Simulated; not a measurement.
Debugging a test of the smearing width of TiOs, space group Pm-3m (the DFT code, driven from Python).

Script `tios.py`:
```python
"""How the energy of TiOs depends on the smearing."""

import dft as az
import pandas as pd


def main() -> None:
    system = (
        az.Lattice.cubic(3.08)
        .space_group(221)
        .atom("Ti", [0.5, 0.5, 0.5])
        .atom("Os", [0.0, 0.0, 0.0])
    )

    job = system.calculation()
    job = job.functional("lda")
    job = job.basis(470)
    job = job.kpoints(4.5, 4, 4)
    job = job.scf(tolerance=1e-08)

    rows = []
    for value in [0.5, 0.3, 0.2, 0.1]:
        data = job.occupations("gaussian", width=value).run(threads=1).report
        rows.append((value, data["free_energy_ev"] / len(data["lattice"]["sites"]), data["n_iterations"], data["n_kpoints"]))

    table = pd.DataFrame(rows, columns=["width (eV)", "F/atom (eV)", "iterations", "k-points"])
    print(table.round(5).to_string(index=False))

    # the last row is the reference
    for row in rows[:-1]:
        shift = 1000 * (row[1] - rows[-1][1])
        print(f"{row[0]}: {shift:+.2f} meV/atom" + ("  (within 2 meV)" if abs(shift) < 2 else ""))


if __name__ == "__main__":
    main()
```

Running `python tios.py` prints:
```text
Traceback (most recent call last):
  File "tios.py", line 36, in <module>
    main()
    ~~~~^^
  File "tios.py", line 18, in main
    job = job.kpoints(4.5, 4, 4)
  ...
dft.errors.InputError: .kpoints: mesh[0] is a whole number (an int, never a float), got 4.5
```
(Library frames cut from the traceback.)

Why does it end like this?

The fault: a mesh division isn't a whole number. The correction:

```diff
--- before
+++ after
@@ -17,3 +17,3 @@
     job = job.basis(470)
-    job = job.kpoints(4.5, 4, 4)
+    job = job.kpoints(length=24)
     job = job.scf(tolerance=1e-08)
```

The mended script runs so:

```console
$ python tios.py
 width (eV)  F/atom (eV)  iterations  k-points
        0.5  -6785.11866           6        35
        0.3  -6785.10805           6        35
        0.2  -6785.10481           6        35
        0.1  -6785.10284           6        35
0.5: -15.82 meV/atom
0.3: -5.21 meV/atom
0.2: -1.97 meV/atom  (within 2 meV)
```

Reading the output:
- The mesh is modest for a metal, so energies can be off by several to tens of meV an atom and pressures by half a GPa or more; differences at equal mesh fare better.
- The free energy holds a sizeable smearing term, which stands for no physical temperature.
- The narrowest width needs the finest mesh, so the last row is no converged reference.
- Spin-orbit coupling, which matters for elements this heavy, is left out.
- The structure is a deposited one; some such entries were measured under pressure or heat, so a shift against it needn't be the functional's error alone.
- Run time: 5 s on 1 thread of Arm Neoverse V1, with other jobs on the host, peak memory 0.4 GiB.

(Lines on the test bed's own set-up are left out of the output.)
